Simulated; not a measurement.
**InO (P-6m2), frozen normal mode**

The calculation used DFT PBE+D3(BJ), scalar-relativistic, plane waves, PAW. The runs took a 420 eV cutoff, a Γ-centred 12×12×2 mesh and Gaussian smearing (0.05 eV). No spin polarisation. Energies are free energies at this smearing, counted from the undisturbed cell; pressure is positive in compression.

The starting cell (relaxed at this level; it needn't be the usual structure):

```
In O
1.0
     3.42978    0.00000    0.00000
    -1.71489    2.97028    0.00000
     0.00000    0.00000   15.85202
In O
2 2
Direct
  0.66667 0.33333 0.58953
  0.66667 0.33333 0.41047
  0.00000 0.00000 0.63988
  0.00000 0.00000 0.36012
```

A zone-centre mode of this cell is frozen in: each atom moves by x times its row below, so x is the largest displacement.
```
atom ux uy uz
 In1  -1.000  0.000  0.000
 In2   1.000  0.000  0.000
  O3  -0.936  0.000  0.000
  O4   0.936  0.000  0.000
```

| x (Å) | ΔE (meV/cell) | force along the mode (eV/Å) | pressure (GPa) | gap on the mesh (eV) |
| --- | --- | --- | --- | --- |
| -0.2000 | 31.3 | 0.32 | -0.1 | 0.35 |
| -0.1000 | 7.7 | 0.15 | 0.0 | 0.42 |
| 0.0000 | 0.0 | 0.00 | 0.0 | 0.44 |
| 0.0250 | 0.5 | -0.04 | 0.0 | 0.44 |
| 0.0500 | 1.9 | -0.08 | 0.0 | 0.43 |
| 0.0750 | 4.3 | -0.12 | 0.0 | 0.43 |
| 0.1250 | 12.1 | -0.19 | -0.1 | 0.40 |
| 0.1500 | 17.4 | -0.24 | -0.1 | 0.39 |
| 0.1750 | 23.9 | -0.28 | -0.1 | 0.37 |

By symmetry 0.2000 repeats -0.2000, -0.1500 repeats 0.1500, 0.1000 repeats -0.1000, -0.0500 repeats 0.0500 in energy, with the opposite slope along the path.

Time and hardware: 9 of the runs behind this (PBE+D3(BJ) single point; inputs of 4 atoms) took 3.7 to 6.1 s of wall time each (median 4.7 s), on 1 to 2 threads of AMD EPYC 9R45 (Zen 5). Launch command of the longest: `dft run input.yaml --threads 2 --pin off --max-ram 5120MiB --backend cpu --events-out ev --progress --plain --runs-dir out`. The hosts were shared, so the times are rough. The program was a development build.
